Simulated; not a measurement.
## CsPbF3 from LDA upwards

The starting cell is an entry of the Crystallography Open Database (2001):

```
Cs Pb F
1.0
     4.77480    0.00000    0.00000
     0.00000    4.77480    0.00000
     0.00000    0.00000    4.77480
Cs Pb F
1 1 3
Cartesian
  2.3874 2.3874 2.3874
  0.0000 0.0000 0.0000
  2.3874 0.0000 0.0000
  0.0000 2.3874 0.0000
  0.0000 0.0000 2.3874
```

Atoms and cell were relaxed at zero pressure with plane-wave PAW DFT (one set of PAW datasets, made under PBE, for all functionals; 420 eV; 6×6×6 Γ-centred mesh, fermi-dirac occupations of width 0.020 eV; no spin polarisation, no spin-orbit coupling, no dispersion correction), keeping the symmetry (Pm-3m, No. 221).

Q: What cells and energies do LDA, PBEsol, PBE give?

A: The relaxed conventional cells:

| functional | a (Å) | volume (Å³/atom) | formation energy (eV/atom) |
| --- | --- | --- | --- |
| LDA | 4.729 | 21.15 | -2.637 |
| PBEsol | 4.814 | 22.32 | -2.482 |
| PBE | 4.905 | 23.60 | -2.508 |
| the entry | 4.775 | 21.77 | – |

LDA gives the smallest volume and PBE the largest, 11.6 % more, the usual order, since LDA overbinds and PBE's gradient terms loosen the lattice. Against the entry's volume: LDA -2.9 %, PBEsol +2.5 %, PBE +8.4 %; PBEsol and LDA come about as near. The formation energies span 0.16 eV an atom, lowest under LDA.

Caveats: each relaxation keeps the start's symmetry, so a distorted cell may lie lower; computed cells are at 0 K with fixed nuclei, while the entry holds thermal expansion, often some tenths of a per cent in volume and more in soft crystals; no spin-orbit coupling, which moves formation energies of heavy elements; formation energies are at zero smearing against the elements' usual phases under the same functional, gases as free molecules, uncorrected.

Cost: 4 timed runs behind this (inputs of 5 atoms) took 11 to 19 s of wall time each, on 2 threads of Arm Neoverse V1. Launch command: `dft run input.yaml --threads 2 --pin off --max-ram 5632MiB --backend cpu --events-out ev --progress --plain --runs-dir out`. The hosts were shared, so the times are rough. The program was a development build.
